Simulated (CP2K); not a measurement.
## SiRu in CP2K: the effect of functional

Crystal: SiRu.

```
Ru Si
1.0
     2.91612    0.00000    0.00000
     0.00000    2.91612    0.00000
     0.00000    0.00000    2.91612
Ru Si
1 1
Direct
  0.00000 0.00000 0.00000
  0.50000 0.50000 0.50000
```

The cell comes from a database or a generator and needn't be the stable form of this composition.

Alike in all runs:

| Property | Result |
| --- | --- |
| Program | CP2K 2026.2 |
| Potentials or basis | POTENTIAL_UZH Ru GTH-PBE-q16, Si GTH-PBE-q4; TZVP-MOLOPT-PBE-GTH basis |
| Density cutoff | 9184 eV |
| k mesh | 9 × 9 × 9 |
| Occupations | fermi-dirac, width 0.05 eV |
| Spin | no spin polarisation |

| functional | pressure (GPa) |
| --- | --- |
| LDA | -0.4 |
| PBEsol | 2.0 |
| OLYP | 0.5 |
| WC | ? |
| PW91 | 8.3 |
| r2SCAN | 2.2 |

Problem. What does the run with functional WC give?

Solution. Pressure 3.4 GPa.

Caveats: the potentials were made for another functional, which shifts forces and pressure; the basis of atomic orbitals isn't converged, which shifts pressures, moduli and gaps.

Runs at the PBE level aren't shown here.

Timing: 6 timed runs behind this (inputs of 2 atoms) took 42 s to 1.7 min of wall time each (median 46 s), on one thread of Intel Xeon 6975P-C (Granite Rapids). For example: WC single point, 42 s; r2SCAN band structure, 1.7 min. This isn't a like-for-like benchmark. The hosts were shared with other jobs, which can slow a run.
